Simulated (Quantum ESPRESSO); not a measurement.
A run of Quantum ESPRESSO 7.5:

pw.in

```
&CONTROL
  calculation = 'scf'
  prefix = 'pwscf'
  outdir = './tmp'
  pseudo_dir = './pseudo'
  tprnfor = .true.
  tstress = .true.
  disk_io = 'low'
/
&SYSTEM
  ibrav = 0
  nat = 2
  ntyp = 2
  ecutwfc = 52
  ecutrho = 312
  nbnd = 12
  occupations = 'smearing'
  smearing = 'mv'
  degauss = 0.01999163
/
&ELECTRONS
  conv_thr = 4d-10
  electron_maxstep = 120
  mixing_beta = 0.5
/
ATOMIC_SPECIES
Pt   195.0840 Pt.GGA_PBE-JTH.UPF
Al    26.9815 Al.GGA_PBE-JTH.UPF
CELL_PARAMETERS angstrom
   3.0915460000    0.0000000000    0.0000000000
   0.0000000000    3.0915460000    0.0000000000
   0.0000000000    0.0000000000    3.0915460000
ATOMIC_POSITIONS crystal
Pt     0.5000000000    0.5000000000    0.5000000000
Al     0.0000000000    0.0000000000    0.0000000000
K_POINTS automatic
9 9 9 0 0 0
```

relax.in

```
&CONTROL
  calculation = 'vc-relax'
  prefix = 'pwscf'
  outdir = './tmp'
  pseudo_dir = './pseudo'
  tprnfor = .true.
  tstress = .true.
  disk_io = 'low'
  nstep = 40
  forc_conv_thr = 0.0001
  etot_conv_thr = 1d-06
/
&SYSTEM
  ibrav = 0
  nat = 2
  ntyp = 2
  ecutwfc = 52
  ecutrho = 312
  nbnd = 12
  occupations = 'smearing'
  smearing = 'mv'
  degauss = 0.01999163
/
&ELECTRONS
  conv_thr = 4d-10
  electron_maxstep = 120
  mixing_beta = 0.5
/
&IONS
  ion_dynamics = 'bfgs'
/
&CELL
  cell_dynamics = 'bfgs'
  press = 0
  press_conv_thr = 0.2
/
ATOMIC_SPECIES
Pt   195.0840 Pt.GGA_PBE-JTH.UPF
Al    26.9815 Al.GGA_PBE-JTH.UPF
CELL_PARAMETERS angstrom
   3.0915460000    0.0000000000    0.0000000000
   0.0000000000    3.0915460000    0.0000000000
   0.0000000000    0.0000000000    3.0915460000
ATOMIC_POSITIONS crystal
Pt     0.5000000000    0.5000000000    0.5000000000
Al     0.0000000000    0.0000000000    0.0000000000
K_POINTS automatic
9 9 9 0 0 0
```

Contents of scf2.in:

```
&CONTROL
  calculation = 'scf'
  prefix = 'pwscf'
  outdir = './tmp'
  pseudo_dir = './pseudo'
  tprnfor = .true.
  tstress = .true.
  disk_io = 'low'
/
&SYSTEM
  ibrav = 0
  nat = 2
  ntyp = 2
  ecutwfc = 52
  ecutrho = 312
  nbnd = 12
  occupations = 'smearing'
  smearing = 'mv'
  degauss = 0.01999163
/
&ELECTRONS
  conv_thr = 1d-13
  electron_maxstep = 120
  mixing_beta = 0.5
  startingpot = 'file'
  startingwfc = 'file'
/
ATOMIC_SPECIES
Pt   195.0840 Pt.GGA_PBE-JTH.UPF
Al    26.9815 Al.GGA_PBE-JTH.UPF
CELL_PARAMETERS angstrom
   3.0883855464    0.0000000000    0.0000000000
   0.0000000000    3.0883855464    0.0000000000
   0.0000000000    0.0000000000    3.0883855464
ATOMIC_POSITIONS crystal
Pt     0.5000000000    0.5000000000    0.5000000000
Al     0.0000000000    0.0000000000    0.0000000000
K_POINTS automatic
9 9 9 0 0 0
```

The input ph.in:

```
phonons of AlPt
&INPUTPH
  prefix = 'pwscf'
  outdir = './tmp'
  tr2_ph = 1d-18
  fildyn = 'dyn'
  niter_ph = 90
  alpha_mix(1) = 0.4
/
0.0000000000 0.0000000000 0.0000000000
```

Contents of dynmat.in:

```
&INPUT
  fildyn = 'dyn'
  asr = 'crystal'
  filout = 'dynmat.disp'
  fileig = 'dynmat.eig'
/
```

Potentials or basis: JTH 2.0 PBE.

Run with:

```sh
$ OMP_NUM_THREADS=1 pw.x -in pw.in > pw.out
$ OMP_NUM_THREADS=1 pw.x -in relax.in > relax.out
$ OMP_NUM_THREADS=1 pw.x -in scf2.in > scf2.out
$ OMP_NUM_THREADS=1 ph.x -in ph.in > ph.out
$ OMP_NUM_THREADS=1 dynmat.x -in dynmat.in > dynmat.out
```

Hardware: 1 thread of Arm Neoverse V1, with other jobs on the host.

**Question.** Estimate the wall time of this run.

**Answer.** Wall time 3.9 min on 1 thread of Arm Neoverse V1, with other jobs on the host, peak memory 0.12 GiB. Counts: scf iterations 53, k pools 1, bands 12, ion steps 3, k points 35, g dense 18613.
